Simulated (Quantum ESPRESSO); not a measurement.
**SrGaSnH in Quantum ESPRESSO: convergence with smearing width**

SrGaSnH:

```
CELL_PARAMETERS angstrom
4.48290 0.00000 0.00000
-2.24145 3.88231 0.00000
0.00000 0.00000 5.19120
ATOMIC_POSITIONS crystal
Sn 0.35425 0.68942 0.43628
Sr 0.00866 0.00125 0.99080
Ga 0.66154 0.32808 0.60565
H 0.64174 0.31358 0.94127
```

The cell isn't the ideal one: atoms moved at random, drawn with an rms of 0.1 Å.

| Property | Result |
| --- | --- |
| Program | Quantum ESPRESSO 7.5 |
| Task | single point |
| Functional | PBEsol |
| Potentials or basis | PseudoDojo 0.4.1 SR PBEsol standard |
| Cutoff | 1088 eV |
| Density cutoff | 4354 eV |
| k mesh | 4 × 4 × 3 |
| Occupations | fermi-dirac, width 0.5 eV |
| Spin | no spin polarisation |

These are the settings of the first run; the series varies smearing width, with any setting tied to it.

Hardware: 1 thread of Arm Neoverse V2, on a shared host.

| smearing width | energy less the tightest run, at zero smearing (meV/atom) | pressure (GPa) | largest force (eV/Å) | SCF cycles | CPU time (s) | peak memory (GiB) |
| --- | --- | --- | --- | --- | --- | --- |
| 0.5 eV | 33.94 | -1.12 | 0.727 | 9 | 76 | 0.18 |
| 0.3 eV | 8.52 | -1.89 | 0.773 | 9 | 75 | 0.18 |
| 0.2 eV | 2.33 | -2.10 | 0.798 | 9 | 75 | 0.18 |
| 0.136 eV | 0.99 | -2.17 | 0.827 | 9 | 74 | 0.18 |
| 0.1 eV | 0.52 | -2.19 | 0.849 | 9 | 75 | 0.18 |
| 0.05 eV | 0.06 | -2.21 | 0.875 | 9 | 73 | 0.18 |
| 0.025 eV | 0.00 | -2.22 | 0.879 | 9 | 75 | 0.18 |
| 0.01 eV | 0.00 | -2.22 | 0.879 | 9 | 74 | 0.18 |

Against the tightest run, the energy stays within 1 meV/atom from 0.136 eV on; the pressure stays within 0.1 GPa from 0.136 eV on; the largest force stays within 0.005 eV/Å from 0.05 eV on. The tightest run that finished is the yardstick and may itself not be fully converged.
